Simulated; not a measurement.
# CsH: the gap under strain

CsH, Fm-3m, a = 6.433 Å. The program: PBE, PAW, 420 eV, Γ-centred 6×6×4 mesh on 4 atoms, Gaussian smearing 0.02 eV; no spin polarisation. Series: equal strain along all axes, cell held, atoms fixed by symmetry; x is the strain in per cent. The gap is sought over the whole zone.

```
x (%) gap y (eV)
 -6.0           ?
 -4.0       2.208
 -2.0       2.291
  0.0       2.358
  2.0       2.409
  4.0       2.447
  6.0       2.472
```

Question: Fit y = E0 + c1 x + c2 x² to the other rows, give the deformation potential for this strain, and predict the missing gap.

Answer: Least squares on the rows shown. y = 2.3572 + 0.029896 x − 0.0018125 x². The deformation potential is 100 c1 = 2.99 eV per unit strain of each axis, or a third of that, 1.00 eV, as the usual dE_g/d ln V. At x = -6.0 the fit asked for gives 2.113 eV. The run gave 2.107 eV, so the fit is 0.006 eV too high, a small miss on the scale of the series.

Spin-orbit coupling is left out, which matters for the bands of heavy elements. Semilocal functionals give gaps under the measured ones; changes of the gap mostly carry over better.

Timing: 14 of the runs behind this (inputs of 4 atoms) needed 2.1 to 7.8 s of wall time each (median 4.1 s), on one thread (processor not recorded). The program was a development build.
